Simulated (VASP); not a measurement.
Runs of VASP 6.6.1 on ThAs. Symmetry: Fm-3m, No. 225, cubic system. Conventional cell: a = 5.972 Å, b = 5.972 Å, c = 5.972 Å, α = 90.00°, β = 90.00°, γ = 90.00°. Th (site symmetry m-3m) has 6 As at 2.99 Å as nearest neighbours. As (site symmetry m-3m) has 6 Th at 2.99 Å as nearest neighbours. 

| level | pressure (GPa) |
| --- | --- |
| PBEsol | -1.2 |
| RPBE | 3.9 |
| r2SCAN | (a) |
| AM05 | -1.4 |

Alike in all rows: task band structure; potentials or basis VASP PAW PBE potentials, release 64 (Th, As); no spin polarisation; cell as given; k mesh 8 × 8 × 8; cutoff (eV) 520; smearing fermi-dirac 0.05 eV.

Estimate the missing entries.

(a) 2.3.

Caveats: the PAW data sets were made with another functional, which shifts forces and pressure a little.

Timing: 4 timed runs behind this (inputs of 2 atoms) needed 38 s to 2.3 min of wall time each, on one MPI rank of Intel Xeon 6975P-C (Granite Rapids). The hosts were shared with other jobs.
